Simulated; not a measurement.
# Two inputs for V2O5

Cell: a Materials Project structure (computed, not necessarily an observed phase).

```cif
data_V2O5
_symmetry_space_group_name_H-M 'Pmmn:1'
_symmetry_Int_Tables_number 59
_cell_length_a 3.6347
_cell_length_b 11.4193
_cell_length_c 6.3249
_cell_angle_alpha 90.000
_cell_angle_beta 90.000
_cell_angle_gamma 90.000
loop_
_atom_site_label
_atom_site_type_symbol
_atom_site_symmetry_multiplicity
_atom_site_Wyckoff_symbol
_atom_site_fract_x
_atom_site_fract_y
_atom_site_fract_z
V V 4 e 0.0000 0.1489 0.9160
O5 O 2 a 0.0000 0.0000 0.0151
O6 O 4 e 0.0000 0.1398 0.6631
O7 O 4 e 0.5000 0.1816 0.9914
```

One atom of each set is listed.

Reference run. Computed with an electronic-structure code: DFT, PBE, plane waves and PAW (field gradients read without the response of the frozen cores, which leaves them typically 4 to 6 % off), scalar-relativistic, 420 eV cutoff, Γ-centred 6×2×4 k-points, Fermi–Dirac smearing 0.02 eV.

Problem. The input is changed as follows: `basis.ecutwfc`: not typed → 36.7 Ry; `scf.eigensolver.kind`: not typed → davidson. What happens to V_zz (10²¹ V/m²) and η?

Solution. 

```json
{"site": "V", "V_zz reference": "-1.31", "η reference": "0.82", "V_zz changed": "-1.32", "η changed": "0.81"}
{"site": "O5", "V_zz reference": "-5.18", "η reference": "0.12", "V_zz changed": "-5.19", "η changed": "0.12"}
{"site": "O6", "V_zz reference": "1.45", "η reference": "0.97", "V_zz changed": "1.45", "η changed": "0.96"}
{"site": "O7", "V_zz reference": "-4.98", "η reference": "0.70", "V_zz changed": "-4.99", "η changed": "0.71"}
```

No V_zz moves by more than 0.02. SCF iterations: 10 and 11. New warnings: xc potential rough in thin density.

On the reference run: At this cell the principal stresses reach 6 GPa in size with PBE, which can matter for small gradients. The largest force is 1.4 eV/Å, so the atoms aren't at the calculated equilibrium and relaxing them would move these values.

Of two timed runs behind this (inputs of 14 atoms), the shorter took 28 s of wall time and the longer 48 s, on one thread of Intel Xeon 6975P-C (Granite Rapids). Launch command: `dft run input.yaml --threads 1 --pin off --max-ram 3072MiB --backend cpu --events-out ev --progress --plain --runs-dir out`. The hosts were shared, and the program was a development build.
